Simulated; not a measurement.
# GaSe: how settings move the results

One table from this session's results is given with a row withheld; the runs are named, their logs left out.

Program: an electronic-structure code. Level of theory: DFT PBEsol, scalar-relativistic, plane waves, PAW. These are calculated values, not measurements.

## The structure to begin with

Symmetry: R3m, No. 160, trigonal system. Conventional cell: a = 3.774 Å, b = 3.774 Å, c = 26.114 Å, α = 90.00°, β = 90.00°, γ = 120.00°. Ga (site symmetry 3m) is surrounded by 1 Ga at 2.44 Å and 3 Se at 2.47 Å. Around Se (site symmetry 3m) lie 3 Ga at 2.47 Å.

As a file:

```
CELL_PARAMETERS angstrom
1.88709 1.08951 8.70470
-1.88709 1.08951 8.70470
0.00000 -2.17902 8.70470
ATOMIC_POSITIONS crystal
Ga 0.95319 0.95319 0.95319
Ga 0.04646 0.04646 0.04646
Se 0.24233 0.24233 0.24233
Se 0.42403 0.42403 0.42403
```

The structure comes from the Materials Project (structure only); it is used as listed.

The first run:

The input, input.yaml:

```yaml
crystal:
  lattice:
    - [1.8870902652, 1.0895120726, 8.7046986292]
    - [-1.8870902652, 1.0895120726, 8.7046986292]
    - [0.0, -2.1790241452, 8.7046986292]
  atoms:
    - { symbol: Ga, position: [0.95318656, 0.95318656, 0.95318656] }
    - { symbol: Ga, position: [0.04646048, 0.04646048, 0.04646048] }
    - { symbol: Se, position: [0.24232763, 0.24232763, 0.24232763] }
    - { symbol: Se, position: [0.42402533, 0.42402533, 0.42402533] }
basis:
  ecutwfc: 420
kpoints:
  mp_grid: { grid: [6, 6, 6] }
hamiltonian:
  xc: pbesol
scf:
  occupations: { method: gaussian, width: 0.1 }
output:
  forces: true
  stress: true
  eigenvalues: true
```

Among the steps run: Probe: one point at the start; Base run on a denser mesh; Plane-wave cutoff set to 250 eV; Plane-wave cutoff: 300 eV; Plane-wave cutoff set to 350 eV; Plane-wave cutoff: 500 eV.

One of the session's tables, all rows but one given; the rest of the session is left out.

```
cutoff (eV)  ΔE (meV/atom)  pressure (GPa)  largest change of a force component (eV/Å)  gap on the mesh (eV)
        250            828           -0.31                                       0.052                 1.264
        300              ?               ?                                           ?                     ?
        350           4.70           -0.54                                       0.003                 1.297
        420           0.81           -0.55                                       0.000                 1.298
        500           0.00           -0.55                                       0.000                 1.298
```

Estimate the missing values for cutoff (eV) = 300.

Worked estimate for «ΔE (meV/atom)». A straight line through the neighbours (250, 828) and (350, 4.70) gives 828 + (4.70 − 828) × (300 − 250) / (350 − 250) = 416.4; a parabola fitted to 3 rows on both sides gives 296.1.

As computed: ΔE (meV/atom): 73.8; pressure (GPa): -0.53; largest change of a force component (eV/Å): 0.009; gap on the mesh (eV): 1.293. In «ΔE (meV/atom)» the line misses by +342.6 and the parabola by +222.3.

To keep in mind: The settings are coarse, so take the values as rough. Warnings in the runs' records: cutoff below recommended.

Time and hardware: 6 of the runs behind this (PBEsol single point; inputs of 4 atoms) needed 3.8 to 13 s of wall time each (median 6.9 s), on 2 threads (processor not recorded). The program was a development build.
